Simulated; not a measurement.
The system is TiAu.

```
Au Ti
1.0
     2.98648    0.00000    0.00000
    -1.49324    2.58636    0.00000
     0.00000    0.00000    4.55402
Au Ti
1 1
Direct
  0.33333 0.66667 0.50000
  0.00000 0.00000 0.00000
```

Measurements of this composition are mostly on another form, of space group No. 51.

```yaml
Program: an electronic-structure code
Task: relaxation of cell and atoms
Functional: PBE
Dispersion: D3(BJ)
Potentials_or_basis: built-in PAW
Cutoff: "420 eV (not typed: the program's choice for these potentials)"
k_mesh: 10 × 10 × 6
Occupations: fermi-dirac, width 0.05 eV
Spin: no spin polarisation
```

At the start: volume 17.59 Å³/atom.

**Question.** Where does the relaxation end?

**Answer.** It ends after 6 steps and the volume is 16.55 Å³/atom (-5.9 %); space group P-6m2 (No. 187, to 0.05 Å).

The path:
```tsv
step	energy change (eV)	largest force (eV/Å)	volume (Å³)
1	0.0000	0.0000	35.18
2	-0.0450	0.0000	33.49
3	-0.0472	0.0000	33.11
4	-0.0477	0.0000	33.08
5	-0.0482	0.0000	33.10
6	-0.0476	0.0000	33.10
```

Final structure:
```
CELL_PARAMETERS angstrom
2.89233 0.00000 0.00000
-1.44616 2.50483 0.00000
0.00000 0.00000 4.56930
ATOMIC_POSITIONS crystal
Au 0.33333 0.66667 0.50000
Ti 0.00000 0.00000 0.00000
```

Caveat: the plane-wave basis is chosen anew once the cell has moved, so the energies of steps on either side of that aren't comparable; pairwise dispersion overbinds metals, which lowers pressure and volume.

The PBE+D3(BJ) cell relaxation behind this (2 atoms in its input) needed 8 s of wall time on 2 threads of Intel Xeon 6975P-C (Granite Rapids), with a peak memory of 0.41 GiB. Launch command: `dft run input.yaml --threads 2 --pin off --max-ram 5632MiB --backend cpu --events-out ev --progress --plain --runs-dir out`. The host was shared, so the time is rough. The program was a development build.
